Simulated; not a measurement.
Crystal: InPd.

```xyz
2
Lattice="3.2719 0.0000 0.0000 0.0000 3.2719 0.0000 0.0000 0.0000 3.2719" Properties=species:S:1:pos:R:3 pbc="T T T"
In    0.0000    0.0000    0.0000
Pd    1.6359    1.6359    1.6359
```

The cell comes from a database or a generator and needn't be the stable form of this composition.

Base run:

```yaml
Program: an electronic-structure code
Functional: LDA
Potentials_or_basis: all-electron LAPW, scalar-relativistic
Cutoff: 250 eV
Density_cutoff: 1002 eV
Basis_error_allowed: 0.001 eV/atom
k_mesh: 8 × 8 × 8
Occupations: fermi-dirac, width 0.05 eV
Spin: no spin polarisation
```

Its results: pressure -7.0 GPa.

Problem. The run is repeated on the same cell with these changes: functional from LDA to r2SCAN. What comes out?

Solution. Pressure -0.5 GPa.

Not every run made on this cell is shown here.

Wall times with 2 atoms in the input: LDA band structure, 18 s; r2SCAN band structure, 23 s. They ran on one thread of Arm Neoverse V1. Each time covers all that its run computed. The hosts were shared, so the times are rough. The program was a development build.
